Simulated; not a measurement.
What does this script print? It uses an electronic-structure code through its Python package.

The script, `lih2n.py`:
```python
# -*- coding: utf-8 -*-
'''Stop the SCF of LiH2N from a callback once the residual is small.'''

import dft as az
import numpy as np

vectors = np.array([
    [3.54963, 0.0, 0.0],
    [0.0, 3.54963, 0.0],
    [0.0, 0.0, 4.747718],
])
lih2n = (
    az.Lattice.of(vectors)
    .atom('Li', (0.5, 0.5, 0.0))
    .atom('Li', (0.0, 0.0, 0.0))
    .atom('H', (0.15568, 0.65568, 0.640877))
    .atom('H', (0.34432, 0.15568, 0.359123))
    .atom('H', (0.84432, 0.34432, 0.640877))
    .atom('H', (0.65568, 0.84432, 0.359123))
    .atom('N', (0.0, 0.5, 0.780522))
    .atom('N', (0.5, 0.0, 0.219478))
)

job = (
    lih2n.calculation()
    .occupations('Fermi-Dirac', width=10 * az.meV)  # fractional filling near the Fermi level
    .functional('LDA')
    .kpoints(5, 5, 4)  # the mesh must be finer for metals
)

token = az.CancelToken()


def watch(event):
    if event['event'] == 'scf_iter':
        row = event['data']
        print(f'iteration {row["iter"]:2d}  Harris-Foulkes {row["harris_foulkes_ev"]:.5f} eV  residual {row["dr2_ev"]:.2e} eV')
        if row['dr2_ev'] < 1e-3:
            token.cancel()


try:
    job.session().plan().execute(on_event=watch, cancel=token)
    print('finished before the stop was seen')
except az.CancelledError:
    print('stopped by the token')
```

`python lih2n.py` gives:
```text
DeckWarning: basis.ecutwfc = 420 eV, auto-derived from the records' recommended cutoffs: set by Li (normal level)
iteration  1  Harris-Foulkes -1217.85067 eV  residual 5.20e-02 eV
iteration  2  Harris-Foulkes -1217.82875 eV  residual 8.89e-03 eV
iteration  3  Harris-Foulkes -1217.82495 eV  residual 2.82e-03 eV
iteration  4  Harris-Foulkes -1217.82401 eV  residual 4.74e-06 eV
stopped by the token
```
(Warnings from the package without file and line.)

Notes:
- Total energies depend on the potentials; only differences at equal settings carry meaning. A total without «per atom» is that of the cell as typed.
- This cell is a computed structure, which may not be the phase found in nature.
- The whole script took 1.7 s on 1 thread of Arm Neoverse V1 (shared host), peak memory 0.34 GiB.

(A comment or docstring line of the script was reworded after the run, the code is as it ran; lines on the test bed's own set-up are left out of the output.)
